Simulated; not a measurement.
Cu2O with Na replacing Cu: what each run costs

Cu2O with Na replacing Cu, neutral cell. Cell: 24 atoms, space group R-3m, a = 7.379 Å, b = 7.379 Å, c = 7.379 Å, α = 109.47°, β = 109.47°, γ = 109.47°.

All runs are DFT with the program on 1 thread of Arm Neoverse V1 (aarch64; 8 cores open to the job, memory cap 3.0 GiB, no GPU), a shared host.

**Question.** Rank the runs by wall time, shortest first.
A. single point, PBE, 420 eV, 3×3×3 k-points, smearing 0.01 eV
B. single point at relaxed positions, r2SCAN, 500 eV, 3×3×3 k-points, smearing 0.01 eV
C. relaxation of the ions, PBE, 420 eV, 3×3×3 k-points, smearing 0.01 eV

**Answer.** A (48 s, 0.82 GiB), B (1.8 min, 1.4 GiB), C (3.8 min, 0.87 GiB).
